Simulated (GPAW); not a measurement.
Runs of GPAW 26.7.0 on GaAs. The structure is hexagonal, space group P6_3mc (No. 186). The conventional cell has a = 3.994 Å, b = 3.994 Å, c = 6.586 Å, α = 90.00°, β = 90.00°, γ = 120.00°. Around As (site symmetry 3m) lie 4 Ga at 2.45 to 2.46 Å. Ga (site symmetry 3m) is surrounded by 4 As at 2.45 to 2.46 Å. Measurements of this composition are mostly on another form, of space group No. 216.

```tsv
task	level	potentials or basis	spin	cell	band path	band points	spin axis theta (degrees)	spin axis phi (degrees)	eigensolver	gap on the mesh (eV)	pressure (GPa)	relaxed volume (Å³/atom)	largest force (eV/Å)
band structure	vdW-DF	GPAW PAW data sets (gpaw-data 1.2.1), pw	SOC, no magnetisation	as given	GMKGALHA,LM,KH	60	90	45	-	(c)	-	-	0.04
band structure	rSCAN	GPAW PAW data sets (gpaw-data 1.2.1), pw	SOC, no magnetisation	as given	GMKGALHA,LM,KH	100	0	0	-	0.87	0.6	-	0.02
relaxation of cell and atoms	BLYP+D3(BJ)	PAW data sets generated in the run's folder for this functional, pw	off	relaxed	-	-	-	-	davidson	0.21	0.0	(b)	0.03
relaxation of cell and atoms	PBEsol	PAW data sets generated in the run's folder for this functional, pw	off	relaxed	-	-	-	-	-	(a)	0.0	22.96	0.02
relaxation of cell and atoms	AM05	PAW data sets generated in the run's folder for this functional, pw	off	relaxed to 5 GPa	-	-	-	-	-	0.83	5.1	-	-
```

Alike in all rows: k mesh 6 × 6 × 3; cutoff (eV) 600; smearing fermi-dirac 0.05 eV.

Question: Estimate the missing entries.

Answer: (a) 0.39; (b) 23.18; (c) 0.47.

Caveats: the real-space grid changes only in steps as the cell moves (some runs); spin-orbit coupling was added after a scalar SCF, so levels and gaps hold it while energy, forces, pressure and moments don't (some runs); this program's spin-orbit splittings come out too wide for heavy elements (some runs); the PAW data sets were made with another functional, which shifts forces and pressure a little (some runs); an odd mesh through Γ misses points on the zone boundary, where band edges often lie (some runs).

A k mesh can miss the band edges, and rows without SOC leave out spin-orbit coupling on As, Ga.

Runs at the PBE level aren't shown here.

Wall-clock times with 4 atoms in the input: BLYP+D3(BJ) cell relaxation, 44 s; vdW-DF band structure, 54 s; PBEsol cell relaxation, 56 s; AM05 cell relaxation, 3.4 min; rSCAN band structure, 4 min. They ran on one thread of Arm Neoverse V1 or Arm Neoverse V2. Each time covers all that its run computed. The hosts were shared with other jobs.
